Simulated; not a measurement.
**FeAgO2 (P6_3/mmc)**

Level of theory: LDA+U, U_eff = 4.0 eV (Dudarev form) on Fe d, fully localised double counting, collinear spin, scalar-relativistic, 420 eV, PAW set soft_2 (made for PBE), 7×7×2 mesh, Gaussian smearing of 0.05 eV; plane-wave PAW code unnamed.

```
CELL_PARAMETERS angstrom
3.03900 0.00000 0.00000
-1.51950 2.63185 0.00000
0.00000 0.00000 12.39500
ATOMIC_POSITIONS crystal
Fe 0.00000 0.00000 0.00000
Fe 0.00000 0.00000 0.50000
Ag 0.33333 0.66667 0.25000
Ag 0.66667 0.33333 0.75000
O 0.33333 0.66667 0.08330
O 0.66667 0.33333 0.58330
O 0.33333 0.66667 0.41670
O 0.66667 0.33333 0.91670
```

The structure is that of a cell as deposited in COD, unrelaxed.

Cell and atoms stay fixed. Atoms count from 1 in the text and from 0 in parts of the program's output.

Two runs on this cell converged from different starts. The ends of their outputs, energies left out (λ are the eigenvalues of a shell's occupation matrix):

Run A:

```
Magnetization: 0.0000 μB (47.0000 up, 47.0000 down)
Absolute magnetization: 9.8050 μB (∫|ρ↑−ρ↓|, with the PAW one-centre terms)
Per-site moments (μB) at R_I (Å): [(3.89779, 0.83978), (-3.89778, 0.83978), (0.00000, 0.85233), (0.00000, 0.85233), (0.29188, 0.83978), (-0.29188, 0.83978), (-0.29188, 0.83978), (0.29188, 0.83978)]
Fermi energy:    11.723855 eV
--- Forces (eV/Å), atoms counted from 1 ---
  atom   1  Fe     0.00000000     0.00000000     0.00000000
  atom   2  Fe     0.00000000     0.00000000     0.00000000
  atom   3  Ag     0.00000000     0.00000000     0.00000014
  atom   4  Ag     0.00000000     0.00000000    -0.00000014
  atom   5  O      0.00000000     0.00000000     0.02931885
  atom   6  O      0.00000000     0.00000000     0.02932908
  atom   7  O      0.00000000     0.00000000    -0.02932908
  atom   8  O      0.00000000     0.00000000    -0.02931885
--- Stress (GPa, compression-positive) ---
       -5.411617       0.000000       0.000000
        0.000000      -5.411617       0.000000
        0.000000       0.000000      -7.754002
  P = ⅓ Tr σ = -6.1924 GPa (-61.924 kbar)
--- Löwdin populations: 8 sites ---
  site symbol       q [e]    m [muB]
     0     Fe     14.4298     4.0639
     1     Fe     14.4298    -4.0639
     2     Ag     18.4611     0.0000
     3     Ag     18.4611     0.0000
     4      O      6.9386     0.4048
     5      O      6.9386    -0.4048
     6      O      6.9386    -0.4048
     7      O      6.9386     0.4048
--- Occupation matrices: 2 shells (run DFT+U table (all-electron-ortho-atomic); ε = 8.94e-4) ---
  Fe0 d_3D up     Tr n = 4.9794  λ = 0.993 0.993 0.997 0.998 0.998
  Fe0 d_3D dn     Tr n = 0.8644  λ = 0.072 0.096 0.096 0.301 0.301
  Fe1 d_3D up     Tr n = 0.8644  λ = 0.072 0.096 0.096 0.301 0.301
  Fe1 d_3D dn     Tr n = 4.9794  λ = 0.993 0.993 0.997 0.998 0.998
```

Run B:

```
Magnetization: -0.0001 μB (47.0000 up, 47.0000 down)
Absolute magnetization: 6.9273 μB (∫|ρ↑−ρ↓|, with the PAW one-centre terms)
Per-site moments (μB) at R_I (Å): [(2.93021, 0.83978), (-2.93023, 0.83978), (0.00000, 0.85233), (0.00000, 0.85233), (-0.09413, 0.83978), (0.09412, 0.83978), (0.09412, 0.83978), (-0.09413, 0.83978)]
Entropy (-TS):   -0.012213 eV (-1.527 meV/atom)
Fermi energy:    11.175228 eV
--- Forces (eV/Å), atoms counted from 1 ---
  atom   1  Fe     0.00000000     0.00000000     0.00000000
  atom   2  Fe     0.00000000     0.00000000     0.00000000
  atom   3  Ag     0.00000000     0.00000000     0.00023718
  atom   4  Ag     0.00000000     0.00000000    -0.00023718
  atom   5  O      0.00000000     0.00000000    -0.37466920
  atom   6  O      0.00000000     0.00000000    -0.37450614
  atom   7  O      0.00000000     0.00000000     0.37450614
  atom   8  O      0.00000000     0.00000000     0.37466920
--- Stress (GPa, compression-positive) ---
       -9.922569       0.000000       0.000000
        0.000000      -9.922569       0.000000
        0.000000       0.000000     -13.165882
  P = ⅓ Tr σ = -11.0037 GPa (-110.037 kbar)
--- Löwdin populations: 8 sites ---
  site symbol       q [e]    m [muB]
     0     Fe     14.7369     3.1665
     1     Fe     14.7369    -3.1665
     2     Ag     18.4372     0.0000
     3     Ag     18.4372     0.0000
     4      O      6.8132    -0.0756
     5      O      6.8133     0.0756
     6      O      6.8133     0.0756
     7      O      6.8132    -0.0756
--- Occupation matrices: 2 shells (run DFT+U table (all-electron-ortho-atomic); ε = 2.72e-3) ---
  Fe0 d_3D up     Tr n = 4.6731  λ = 0.845 0.845 0.993 0.995 0.995
  Fe0 d_3D dn     Tr n = 1.4991  λ = 0.060 0.060 0.201 0.201 0.978
  Fe1 d_3D up     Tr n = 1.4991  λ = 0.060 0.060 0.201 0.201 0.978
  Fe1 d_3D dn     Tr n = 4.6731  λ = 0.845 0.845 0.993 0.995 0.995
```

Question: Which run lies higher in energy, by how much, and why?

Answer: Run B, by 125.9 meV/atom. Run B has no gap on the mesh (a metal); run A has 5 d electrons in filled orbitals, 5 of them unpaired, the high-spin filling, a gap of 1.07 eV. The shells hold 6.17 electrons in run B and 5.84 in run A. With J = 0 the Hubbard energy is (U/2) Σ λ(1 − λ), a penalty on fractional natural occupations. The sums Σ λ(1 − λ) over the cell's shells are 1.36 for run A and 1.47 for run B, which at U/2 = 2.00 eV give 2.72 and 2.94 eV per cell. Of the difference of 1.01 eV per cell, the Hubbard term gives 0.21 eV and all other terms 0.79 eV, so the Hubbard term itself makes little of it, though U shapes both states. The other terms are taken on each state's own density, so they aren't the result of a run without U.

Every start opposed the Fe moments, so their parallel order wasn't tried.

In the lower state the fixed cell carries a pressure of -6.2 GPa (the cell is larger than this level of theory would relax to); relaxing would change energies and could change the order of close states.

Run B started from: random orbitals: single harmonics, lower spin (4+1 electrons), moments Fe1 3.00; Fe2 -3.00 μB, occupations held for 5 iterations. Run A started from: typed shells with each spin channel wholly full or empty (5+0 electrons), moments Fe1 5.00; Fe2 -5.00 μB, occupations held until the density converged. At this level the cell was started in 6 ways. Run A holds the lowest state found for this cell, which doesn't make it the ground state. For metallic states the mesh is coarse, so energy differences carry some meV/atom. Spin–orbit coupling is left out. U wasn't fitted or computed for this material, so the results show what this U gives and needn't match the real solid. A gap on the mesh alone may shrink between mesh points.

Timing: 11 timed runs behind this (inputs of 8 atoms) needed 5.5 to 28 s of wall time each (median 7.2 s), on 4 threads of Arm Neoverse V2. Launch command: `dft run input.yaml --threads 4 --pin off --max-ram 6144MiB --backend cpu --events-out ev --progress --plain --runs-dir out`. The hosts were shared, so the times are rough. The program was a development build.
